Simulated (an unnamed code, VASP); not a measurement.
YN: VASP beside the unnamed code

```
Y N
1.0
     0.00000    2.64799    2.64799
     2.64799    0.00000    2.64799
     2.64799    2.64799    0.00000
Y N
1 1
Direct
  0.00000 0.00000 0.00000
  0.75000 0.75000 0.75000
```

Alike in both runs: task single point; functional PBE; k mesh 6 × 6 × 6; occupations gaussian, width 0.1 eV; no spin polarisation.

|  | VASP | unnamed code |
| --- | --- | --- |
| version | VASP 6.6.1 | unnamed code |
| potentials or method | VASP PAW PBE potentials, release 64 (Y_sv, N) | scalar-relativistic, plane waves, PAW (harder set) |
| plane-wave cutoff (eV) | 520 | 870 |
| valence electrons in the cell | 16 | 16 |

VASP gave:

| Item | Value |
| --- | --- |
| gap on the k mesh at the Fermi level (eV) | 2.03 |
| least direct gap on the mesh (eV) | 2.23 |
| pressure (GPa) | -1.2 |

Q: Which values does the unnamed code return?

A: gap on the k mesh at the Fermi level (eV): 2.04; least direct gap on the mesh (eV): 2.23; pressure (GPa): -1.1.

With one functional, cell and mesh, what is left measures potentials, basis and numerics.

A k mesh can miss the band edges. PBE gaps usually lie below the measured ones, often by a third to a half.

Time and hardware:

- unnamed code: 4.2 s of wall time on 1 thread (processor not recorded), started by `dft run input.yaml --threads 1 --pin off --max-ram 1331MiB --backend cpu --events-out ev --progress --plain --runs-dir out`.

Each time is that of a single run on a shared host, so it is rough. A run may also have computed things that aren't shown. The unnamed code was a development build.
